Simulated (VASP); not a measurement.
# ZnO, energy and pressure at two fixed cells: which settings are enough?

ZnO, P1 (no. 1), 4 atoms in the cell. OptPBE exchange with PBE correlation; PAW potentials Zn, O (PBE set). VASP 6.6.1.

Wanted: energy difference within 1 meV/atom; pressure within 0.1 GPa; forces within 0.005 eV/Å; gap on the mesh within 0.01 eV.

Second cell: the displaced cell, volume scaled by 1.03.

The series start from ENCUT (eV): 520; k mesh: 6 x 6 x 4; PREC and ADDGRID: Accurate; LASPH: yes; EDIFF (eV): 1e-7; ALGO and mixing: Normal; LREAL: no; GGA_COMPAT: no. Each series keeps the choices made before it, and each single choice may use up half of a tolerance. Times cover all steps of a run.

## ENCUT (eV)

| ENCUT (eV) | Energy difference (meV/atom) | Pressure (GPa) | Forces, largest deviation (eV/Å) | Gap on the mesh (eV) |
|---|---|---|---|---|
| 300 | -2.4 | -25.10 | 0.0572 | 0.728 |
| 350 | -2.2 | -7.83 | 0.0174 | 0.726 |
| 400 | -6.2 | 0.47 | 0.0012 | 0.745 |
| 450 | -6.2 | 3.92 | 0.0027 | 0.748 |
| 520 | -6.5 | 4.92 | 0.0010 | 0.746 |
| 600 | -6.4 | 4.73 | 0.0005 | 0.747 |
| 700 | -6.4 | 4.73 | 0.0003 | 0.748 |
| 800 | -6.4 | 4.90 | 0.0003 | 0.749 |
| 900 | -6.4 | 4.98 | 0.0002 | 0.749 |
| 1000 | -6.4 | 4.98 | 0.0001 | 0.749 |
| 1200 (reference) | -6.3 | 4.97 | 0.0000 | 0.749 |

Chosen: 900, the loosest value from which every tighter one stays within half of the tolerance.

## k mesh

| k mesh | Energy difference (meV/atom) | Pressure (GPa) | Forces, largest deviation (eV/Å) | Gap on the mesh (eV) |
|---|---|---|---|---|
| 4 x 4 x 2 | -6.3 | 4.97 | 0.0020 | 0.743 |
| 6 x 6 x 4 | -6.4 | 4.98 | 0.0005 | 0.749 |
| 8 x 8 x 6 | -6.4 | 4.98 | 0.0001 | 0.750 |
| 12 x 12 x 6 (reference) | -6.4 | 4.99 | 0.0000 | 0.750 |

Chosen: 6 x 6 x 4.

## PREC and ADDGRID

| PREC and ADDGRID | Energy difference (meV/atom) | Pressure (GPa) | Forces, largest deviation (eV/Å) | Gap on the mesh (eV) | Time (s) |
|---|---|---|---|---|---|
| Low | -6.1 | 4.86 | 0.0127 | 0.750 | 57 |
| Normal | -6.4 | 4.98 | 0.0002 | 0.749 | 68 |
| Accurate | -6.4 | 4.98 | 0.0001 | 0.749 | 88 |
| Accurate, ADDGRID (reference) | -6.4 | 4.98 | 0.0000 | 0.749 | 152 |

Chosen: Normal.

## LASPH

| LASPH | Energy difference (meV/atom) | Pressure (GPa) | Forces, largest deviation (eV/Å) | Gap on the mesh (eV) | Time (s) |
|---|---|---|---|---|---|
| no | -6.5 | 5.05 | 0.0042 | 0.747 | 72 |
| yes (reference) | -6.4 | 4.98 | 0.0000 | 0.749 | 68 |

Chosen: yes; the one before it in the list is off by more than half of the tolerance.

## EDIFF (eV)

| EDIFF (eV) | Energy difference (meV/atom) | Pressure (GPa) | Forces, largest deviation (eV/Å) | Gap on the mesh (eV) | Time (s) |
|---|---|---|---|---|---|
| 0.0001 | -6.4 | 4.76 | 0.0006 | 0.743 | 47 |
| 1e-5 | -6.4 | 4.69 | 0.0001 | 0.747 | 56 |
| 1e-6 | -6.4 | 4.97 | 0.0001 | 0.749 | 61 |
| 1e-7 | -6.4 | 4.98 | 0.0001 | 0.749 | 68 |
| 1e-8 (reference) | -6.4 | 4.99 | 0.0000 | 0.749 | 76 |

Chosen: 1e-6.

## ALGO and mixing

| ALGO and mixing | Energy difference (meV/atom) | Pressure (GPa) | Forces, largest deviation (eV/Å) | Gap on the mesh (eV) | Time (s) |
|---|---|---|---|---|---|
| Normal | -6.4 | 4.97 | 0.0000 | 0.749 | 61 |
| Fast | -6.4 | 5.05 | 0.0002 | 0.749 | 72 |
| All | -6.4 | 4.98 | 0.0003 | 0.749 | 55 |
| Damped, TIME 0.4 | -6.4 | 4.95 | 0.0003 | 0.749 | 66 |

Chosen: Normal; no other choice that stays within half of the tolerance saves 30 % of the time.

All of these runs have EDIFF = 1e-6, as chosen above, so part of the differences may be unfinished self-consistency or another electronic state.

## LREAL

| LREAL | Energy difference (meV/atom) | Pressure (GPa) | Forces, largest deviation (eV/Å) | Gap on the mesh (eV) | Time (s) |
|---|---|---|---|---|---|
| no | -6.4 | 4.97 | 0.0000 | 0.749 | 61 |
| Auto | -6.3 | 4.93 | 0.0100 | 0.749 | 68 |

Chosen: no.

## GGA_COMPAT

| GGA_COMPAT | Energy difference (meV/atom) | Pressure (GPa) | Forces, largest deviation (eV/Å) | Gap on the mesh (eV) | Time (s) |
|---|---|---|---|---|---|
| no | -6.4 | 4.97 | 0.0000 | 0.749 | 61 |
| yes | -6.4 | 4.97 | 0.0001 | 0.749 | 65 |

Chosen: no.

## All choices together

| Input | Energy difference (meV/atom) | Pressure (GPa) | Forces, largest deviation (eV/Å) | Gap on the mesh (eV) |
|---|---|---|---|---|
| program defaults, coarse mesh (naive) | -7.6 | 0.63 | 0.0109 | 0.731 |
| chosen settings | -6.4 | 4.97 | 0.0008 | 0.749 |
| reference settings throughout | -6.4 | 4.99 | 0.0000 | 0.750 |

The tolerance is met.

## The input

INCAR:
```
SYSTEM = ZnO
ALGO = Normal
EDIFF = 1E-6
ENCUT = 900
GGA = OR
GGA_COMPAT = .FALSE.
ISIF = 2
ISMEAR = 0
KPAR = 4
LASPH = .TRUE.
LCHARG = .FALSE.
LREAL = .FALSE.
LWAVE = .FALSE.
NBANDS = 26
NELM = 150
PREC = Normal
SIGMA = 0.02
```

KPOINTS:
```
Automatic mesh
0
Gamma
  6 6 4
  0 0 0
```

POSCAR.step1:
```
ZnO
1.0
    3.2814814587      0.0000000000      0.0000000000
   -1.6407407294      2.8418463053      0.0000000000
    0.0000000000      0.0000000000      5.2572540255
Zn O
2 2
Direct
    0.6666666700      0.3333333300      0.0000000000
    0.3333333300      0.6666666700      0.5000000000
    0.3333333300      0.6666666700      0.8790100000
    0.6748145500      0.3414812200      0.3871578800
```

POSCAR.step2:
```
ZnO
1.0
    3.2493080000      0.0000000000      0.0000000000
   -1.6246540000      2.8139832727      0.0000000000
    0.0000000000      0.0000000000      5.2057090000
Zn O
2 2
Direct
    0.6666666700      0.3333333300      0.0000000000
    0.3333333300      0.6666666700      0.5000000000
    0.3333333300      0.6666666700      0.8790100000
    0.6748145500      0.3414812200      0.3871578800
```

Commands (each step's output is kept before the next begins):
```
cat potpaw_PBE.64/Zn/POTCAR potpaw_PBE.64/O/POTCAR > POTCAR
cp POSCAR.step1 POSCAR
mpirun -np 4 vasp_std > vasp.out
rm WAVECAR CHG
cp POSCAR.step2 POSCAR
mpirun -np 4 vasp_std > vasp.out
```

Limits: One atom is displaced by 0.05 Å on purpose; pressure, forces and gap belong to that cell (POSCAR.step2), and the energy difference is that of POSCAR.step1 less this one; the gap is that of the mesh's own k points, so odd and even meshes can disagree.

The chosen input took VASP 6.6.1 61 s on 4 cores (Intel Xeon Platinum 8259CL @ 2.50GHz (Skylake/Cascade Lake)), a shared host.

## An input that fails: cutoff far too low

It runs to its end, but against the unchanged starting input it is off by 192.2 meV/atom in the energy difference, 588.88 GPa in the pressure, 0.0874 eV/Å in the forces, 0.444 eV in the gap on the mesh.

Changes against the starting input:
```
(all steps)
- ENCUT = 520
+ ENCUT = 150
```
